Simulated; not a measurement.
A calculation with the unnamed code. Plane-wave DFT: an element X is put into a periodic supercell of the crystal below and the atoms relax. X is one of the candidates, and is told by the neutral defect's formation energy over the elements (uncorrected), its moments where the run had spin, and its relaxed neighbours, eight at most.

```
cell
1.0
     3.1302    0.0000    0.0000
    -1.5651    2.7108    0.0000
     0.0000    0.0000    5.0180
Al N
2 2
Direct
  0.6667 0.3333 0.4992
  0.3333 0.6667 0.9992
  0.6667 0.3333 0.8808
  0.3333 0.6667 0.3808
```

host atoms in supercell: 36
functional: PBE
wave cutoff: 420 eV
k mesh: 2, 2, 2
k shift: 0.5, 0.5, 0.5 mesh steps
gaussian smearing: 0.02 eV
start displacement: 0 angstrom
electrons started on: no chosen atoms
candidate elements: S, Ca, Fe, Cu, Sr, Bi
found formation energy: 5.855 eV
found moment change of cell: 1 muB
found absolute moment of cell: 1.07 muB
found largest move from host sites: 0.462 angstrom
found added atom moment: 0.04 muB

```tsv
supercell vector	supercell times a (host cell vectors)	supercell times b (host cell vectors)	supercell times c (host cell vectors)
A	1	-1	-1
B	-2	-1	-1
C	1	2	-1
```

```csv
change element,change kind,change place a (host cell vectors),change place b (host cell vectors),change place c (host cell vectors)
X,on Al,0.6667,1.3333,-1.5008
```

```
found neighbour element  found neighbour distance (angstrom)
                      N                                2.285
                      N                                2.285
                      N                                2.285
                      N                                2.349
```

Which element is X?

Sr.

Caveats: the atoms kept the symmetry of the start, so a distorted state could lie lower; the supercell is small.

Cost: 5 timed runs behind this took 1 to 54 s of wall time each (median 1.7 s), on 8 threads of Arm Neoverse V1. Of these: PBE single point (36 atoms), 1.3 s; PBE cell relaxation (4 atoms), 1.7 s; PBE phonon run, 6.6 s; PBE relaxation (36 atoms), 54 s. Launch command: `dft run input.yaml --threads 8 --pin off --max-ram 16384MiB --backend cpu --events-out ev --progress --plain --runs-dir out`. The times give a sense of scale, and aren't a controlled comparison. The machines were shared with other jobs. The program was a development build.
